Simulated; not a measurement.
Crystal: Ta2CN.

```
Ta N C
1.0
     3.14677    0.00000    0.00000
     0.00000    3.14677    0.00000
     0.00000    0.00000    4.45770
Ta N C
2 1 1
Direct
  0.50000 0.50000 0.50000
  0.00000 0.00000 0.00000
  0.50000 0.50000 0.00000
  0.00000 0.00000 0.50000
```

The cell comes from a database or a generator and needn't be the stable form of this composition.

Base run:

* Program: an electronic-structure code
* Functional: r2SCAN
* Potentials or basis: built-in PAW
* Cutoff: 500 eV (not typed: the program's choice for these potentials)
* k mesh: 8 × 8 × 6
* Occupations: fermi-dirac, width 0.05 eV
* Spin: no spin polarisation

Its results: band gap on the k mesh none (metal or under the smearing width); pressure -5.6 GPa.

Task: The run is repeated on the same cell with these changes: functional from r2SCAN to LDA; cutoff from 500 eV (not typed: the program's choice for these potentials) to 420 eV (not typed: the program's choice for these potentials). What comes out?

Result: Band gap on the k mesh none (metal or under the smearing width); pressure -16.3 GPa.

Caveats: spin-orbit coupling is left out, which moves the levels of the heavy elements; the PAW data sets come from PBE, with cores solved anew for the run's functional, which leaves a small shift of forces and pressure.

Wall-clock times with 4 atoms in the input: LDA band structure, 3.6 s; r2SCAN band structure, 6.2 s. They ran on 2 threads of Intel Xeon Platinum 8375C (Ice Lake). Each time covers all that its run computed. The hosts were shared, so the times are rough. The program was a development build.
